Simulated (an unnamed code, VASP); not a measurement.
TiH: VASP beside the unnamed code

Contents of INCAR:

```
  ALGO = Normal
  EDIFF = 1E-7
  ENCUT = 520
  GGA = PE
  ISIF = 2
  ISMEAR = -1
  LASPH = True
  LCHARG = False
  LREAL = False
  LWAVE = False
  NBANDS = 21
  NELM = 60
  PREC = Accurate
  SIGMA = 0.05
```

KPOINTS

```
k-points
0
Gamma
  11 11 5
```

The input POSCAR:

```
TiH
1.0
    2.8775815179      0.0000000000      0.0000000000
   -1.4387907589      2.4920586959      0.0000000000
    0.0000000000      0.0000000000      5.2632940000
Ti H
2 2
Direct
    0.0000000000      0.0000000000      0.5000000000
    0.0000000000      0.0000000000      0.0000000000
    0.3333333333      0.6666666667      0.2500000000
    0.6666666667      0.3333333333      0.7500000000
```

input.yaml

```yaml
crystal:
  lattice:
    - [2.8775815179, 0.0, 0.0]
    - [-1.4387907589, 2.4920586959, 0.0]
    - [0.0, 0.0, 5.263294]
  atoms:
    - { symbol: Ti, position: [0.0, 0.0, 0.5] }
    - { symbol: Ti, position: [0.0, 0.0, 0.0] }
    - { symbol: H, position: [0.3333333333, 0.6666666667, 0.25] }
    - { symbol: H, position: [0.6666666667, 0.3333333333, 0.75] }
hamiltonian:
  xc: pbe
  pseudopotentials: { kind: paw }
kpoints:
  mp_grid: { grid: [11, 11, 5] }
scf:
  occupations: { method: fermi_dirac, width: 0.05 }
output:
  forces: true
  stress: true
  eigenvalues: true
```

The cell comes from a database or a generator and needn't be the stable form of this composition.

Alike in both runs: task single point; functional PBE; k mesh 11 × 11 × 5; occupations fermi-dirac, width 0.05 eV; no spin polarisation.

|  | VASP | unnamed code |
| --- | --- | --- |
| version | VASP 6.6.1 | unnamed code |
| potentials or method | VASP PAW PBE potentials, release 64 (Ti_sv, H) | unnamed-code PAW |
| plane-wave cutoff (eV) | 520 | 420 |
| valence electrons in the cell | 26 | 26 |

|  | VASP | unnamed code | unnamed code less VASP |
| --- | --- | --- | --- |
| gap on the k mesh at the Fermi level (eV) | none | none | - |
| pressure (GPa) | -0.4 | -0.2 | +0.17 |
| largest component of the traceless stress (GPa) | 1.64 | 1.58 | -0.060 |

A gap of «none» marks a metal or a gap that the smearing closes. The functional is the same, so the differences come from potentials, cutoffs and numerics.

Run times:

|  | VASP | unnamed code |
| --- | --- | --- |
| wall time | not given | 2 s |
| run on | 1 core | 2 threads |
| processor | Intel Xeon Platinum 8259CL (Skylake/Cascade Lake) | Intel Xeon at 2.5 GHz (Skylake/Cascade Lake) |
| launch command | `mpirun -np 1 vasp_std > vasp.out` | `dft run input.yaml --threads 2 --pin off --max-ram 5120MiB --backend cpu --events-out ev --progress --plain --runs-dir out` |

Each time is that of a single run on a shared host, so it is rough. A run may also have computed things that aren't shown. The unnamed code was a development build.
